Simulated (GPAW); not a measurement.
Runs of GPAW 26.7.0 on MoP. The structure is hexagonal, space group P-6m2 (No. 187). The conventional cell has a = 3.223 Å, b = 3.223 Å, c = 3.191 Å, α = 90.00°, β = 90.00°, γ = 120.00°. Mo (site symmetry -6m2) is surrounded by 6 P at 2.45 Å. Around P (site symmetry -6m2) lie 6 Mo at 2.45 Å. 

```tsv
task	level	potentials or basis	spin	U	cell	k mesh	cutoff (eV)	smearing	random start of the orbitals	maxiter	convergence	supercell	supercell k mesh	other keys	mesh quality	gap on the mesh (eV)	pressure (GPa)
gruneisen	LDA	PAW data sets generated in the run's folder for this functional, pw	off	-	relaxed	10 × 10 × 8	510	gaussian 0.1 eV	yes	50	density=1e-06 eigenstates=1e-09	1 × 1 × 1	10 × 10 × 8	several, not listed	not flagged	none	0.0
relaxation of cell and atoms	PBE+D3(BJ)	GPAW PAW data sets (gpaw-data 1.2.1), pw	off	-	relaxed	7 × 7 × 6	600	fermi-dirac 0.05 eV	-	150	-	-	-	-	not flagged	none	0.0
band structure	PBEsol	PAW data sets generated in the run's folder for this functional, pw	SOC, no magnetisation	-	as given	7 × 7 × 6	600	fermi-dirac 0.05 eV	-	150	-	-	-	-	not flagged	-	-3.4
band structure	PBE+U	GPAW PAW data sets (gpaw-data 1.2.1), pw	off	Mo d U = 1 eV	as given	7 × 7 × 6	600	fermi-dirac 0.05 eV	-	150	-	-	-	-	not flagged	-	(a)
Fermi surface	vdW-DF-cx	GPAW PAW data sets (gpaw-data 1.2.1), other valence, pw	off	-	as given	5 × 5 × 4	510	fermi-dirac 0.01 eV	-	150	-	-	-	-	coarse	none	-
electron localisation function	vdW-DF-cx	GPAW PAW data sets (gpaw-data 1.2.1), other valence, pw	off	-	as given	5 × 5 × 4	510	fermi-dirac 0.01 eV	-	150	-	-	-	-	coarse	none	-
```

Question: Estimate the missing entries.

Answer: (a) 2.8.

Caveats: some runs use coarse meshes; the PAW data sets were made with another functional, which shifts forces and pressure a little (some runs); the cutoff is short for stress and forces, so pressures can be off by a GPa or more (some runs); the density grid can change from cell to cell, which puts small steps into energies and stress (some runs); the real-space grid changes only in steps as the cell moves (some runs); pairwise dispersion overbinds metals, which lowers pressure and volume (some runs); spin-orbit coupling was added after a scalar SCF, so levels and gaps hold it while energy, forces, pressure and moments don't (some runs); this program's spin-orbit splittings come out too wide for heavy elements (some runs).

A k mesh can miss the band edges, and rows without SOC leave out spin-orbit coupling on Mo.

A gap of «none» marks a metal or a gap under the smearing width.

The runs don't all hold the same shells in valence.

Run times: 6 timed runs behind this took 5.6 s to 21 min of wall time each (median 24 s), on one thread of Arm Neoverse V1 or Arm Neoverse V2. Of these: PBEsol band structure, 22 s; PBE+U band structure, 26 s; PBE+D3(BJ) cell relaxation, 60 s. The times give a sense of scale, and aren't a controlled comparison. The hosts were shared with other jobs.
